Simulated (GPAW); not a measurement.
Runs of GPAW 26.7.0 on K2S. Symmetry: Fm-3m, No. 225, cubic system. The conventional cell has a = 7.414 Å, b = 7.414 Å, c = 7.414 Å, α = 90.00°, β = 90.00°, γ = 90.00°. Around K (site symmetry -43m) lie 4 S at 3.21 Å. Around S (site symmetry m-3m) lie 8 K at 3.21 Å. The cell is a database's computed one.

```tsv
task	level	potentials or basis	cell	band path	band points	gap on the mesh (eV)	pressure (GPa)
band structure	PBEsol	PAW data sets generated in the run's folder for this functional, pw	as given	GXWKGLUWLK,UX	100	2.27	(b)
band structure	r2SCAN	GPAW PAW data sets (gpaw-data 1.2.1), pw	as given	GXWKGLUWLK,UX	100	2.75	(a)
band structure	PBE	GPAW PAW data sets (gpaw-data 1.2.1), pw	as given	GXWKGLUWLK,UX	100	2.37	0.3
single point	PBE	GPAW PAW data sets (gpaw-data 1.2.1), pw	atoms moved at random, drawn with an rms of 0.05 Å	-	-	2.37	0.4
single point	TB-mBJ	GPAW PAW data sets for LDA (gpaw-data 1.2.1), pw	as given	-	-	4.90	-
```

Alike in all rows: no spin polarisation; k mesh 6 × 6 × 6; cutoff (eV) 600; smearing fermi-dirac 0.05 eV.

Q: Fill in the values left out.

A: (a) -0.1; (b) -0.6.

Caveats: the PAW data sets were made with another functional, which shifts forces and pressure a little (some runs); a model potential gives levels but no total energy (some runs).

A k mesh can miss the band edges.

Wall time of the runs with 3 atoms in the input: PBE single point, 77 s; PBE band structure, 88 s; PBEsol band structure, 93 s; TB-mBJ single point, 2.1 min; r2SCAN band structure, 4.3 min. They ran on one thread of Intel Xeon 6975P-C (Granite Rapids). The times give a sense of scale, and aren't a controlled comparison. The hosts were shared with other jobs, which can slow a run.
